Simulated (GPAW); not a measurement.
Input of a GPAW 26.7.0 run:

run.py

```python
import numpy as np
import spglib
from ase import Atoms
from ase.dft.bandgap import bandgap
from ase.io import read, write
from ase.units import GPa
from gpaw import GPAW, PW
from gpaw.hyperfine import hyperfine_parameters

atoms = read('Fe2O3.cif')
cell, positions, numbers = spglib.find_primitive(
    (atoms.cell[:], atoms.get_scaled_positions(), atoms.numbers), symprec=1e-4)
atoms = Atoms(numbers, cell=cell, scaled_positions=positions, pbc=True)
atoms.set_initial_magnetic_moments([3.0, -1.5, 3.0, -1.5, 0.0, 0.0, 0.0, 0.0, 0.0, 0.0])

calc = GPAW(mode=PW(800),
            xc='PBE',
            kpts={'size': (7, 7, 7), 'gamma': True},
            occupations={'name': 'fermi-dirac', 'width': 0.05},
            setups={'Fe': ':d,8.0'},
            nbands=63,
            convergence={'density': 1e-05, 'energy': 1e-05},
            maxiter=150,
            txt='gpaw.txt')
atoms.calc = calc
energy = atoms.get_potential_energy()
forces = atoms.get_forces()
stress = atoms.get_stress()
calc.write('gs.gpw')
write('result.traj', atoms)
print(f'Energy: {energy:.6f} eV')
print('Forces (eV/A):')
print(forces.round(4))
print('Stress (GPa):', (stress / GPa).round(3))
print('Moments:', calc.get_magnetic_moments().round(3))
print('Fermi level:', round(calc.get_fermi_level(), 4), 'eV')
print(f'Gap: {bandgap(calc)[0]:.4f} eV, direct: {bandgap(calc, direct=True)[0]:.4f} eV')

mu_N = 3.15245125e-8  # eV/T
for core in (True, False):
    A = hyperfine_parameters(calc, exclude_core=not core)
    for a, A_vv in zip(atoms, A):
        iso = np.trace(A_vv) / 3
        dip = np.linalg.eigvalsh(A_vv - iso * np.eye(3))
        print('with core' if core else 'valence', a.symbol, f'contact field {iso / (2 * mu_N):.3f} T, dipolar',
              *(dip / (2 * mu_N)).round(3), 'T')
```

Contents of Fe2O3.cif:

```cif
data_Fe2O3
_cell_length_a 5.03800000
_cell_length_b 5.03800000
_cell_length_c 13.77200000
_cell_angle_alpha 90.00000000
_cell_angle_beta 90.00000000
_cell_angle_gamma 120.00000000
_space_group_name_H-M_alt 'R-3c'
_space_group_name_Hall '-R 3 2"c'
_space_group_IT_number 167
loop_
_space_group_symop_operation_xyz
'x,y,z'
'-x,-y,-z'
'-y,x-y,z'
'y,-x+y,-z'
'-x+y,-x,z'
'x-y,x,-z'
'y,x,-z+1/2'
'-y,-x,z+1/2'
'x-y,-y,-z+1/2'
'-x+y,y,z+1/2'
'-x,-x+y,-z+1/2'
'x,x-y,z+1/2'
'x+2/3,y+1/3,z+1/3'
'-x+2/3,-y+1/3,-z+1/3'
'-y+2/3,x-y+1/3,z+1/3'
'y+2/3,-x+y+1/3,-z+1/3'
'-x+y+2/3,-x+1/3,z+1/3'
'x-y+2/3,x+1/3,-z+1/3'
'y+2/3,x+1/3,-z+5/6'
'-y+2/3,-x+1/3,z+5/6'
'x-y+2/3,-y+1/3,-z+5/6'
'-x+y+2/3,y+1/3,z+5/6'
'-x+2/3,-x+y+1/3,-z+5/6'
'x+2/3,x-y+1/3,z+5/6'
'x+1/3,y+2/3,z+2/3'
'-x+1/3,-y+2/3,-z+2/3'
'-y+1/3,x-y+2/3,z+2/3'
'y+1/3,-x+y+2/3,-z+2/3'
'-x+y+1/3,-x+2/3,z+2/3'
'x-y+1/3,x+2/3,-z+2/3'
'y+1/3,x+2/3,-z+1/6'
'-y+1/3,-x+2/3,z+1/6'
'x-y+1/3,-y+2/3,-z+1/6'
'-x+y+1/3,y+2/3,z+1/6'
'-x+1/3,-x+y+2/3,-z+1/6'
'x+1/3,x-y+2/3,z+1/6'
loop_
_atom_site_label
_atom_site_type_symbol
_atom_site_symmetry_multiplicity
_atom_site_Wyckoff_symbol
_atom_site_fract_x
_atom_site_fract_y
_atom_site_fract_z
_atom_site_occupancy
Fe1 Fe 12 c 0.6666666667 0.3333333333 0.1886333333 1
O1 O 18 e 0.6392333333 0.9725666667 0.4166666667 1
```

Potentials or basis: GPAW PAW data sets (gpaw-data 1.2.1), pw.

Launch:

```bash
$ OMP_NUM_THREADS=1 python run.py
```

**Question.** Estimate the band gap on the k mesh.

**Answer.** 3.60 eV, indirect (least direct gap 3.76 eV).

**Question.** Estimate the largest force.

**Answer.** 0.715 eV/Å.

Forces on the atoms (eV/Å):
```
Fe   0.000  0.000 -0.715
Fe   0.000  0.000  0.715
Fe   0.000  0.000  0.715
Fe   0.000  0.000 -0.715
O   -0.247 -0.428  0.000
O    0.247  0.428  0.000
O    0.494  0.000  0.000
O   -0.494  0.000  0.000
O   -0.247  0.428  0.000
O    0.247 -0.428  0.000
```

Caveat: the dipolar part lacks the spin inside other atoms' spheres; an odd mesh through Γ misses points on the zone boundary, where band edges often lie. The state reached can hang on the start; a lower one may exist.

Timing: the GPAW run behind this (10 atoms in its input) took 17 min of wall time on one thread of Arm Neoverse V2. The host was shared, so the time is rough.
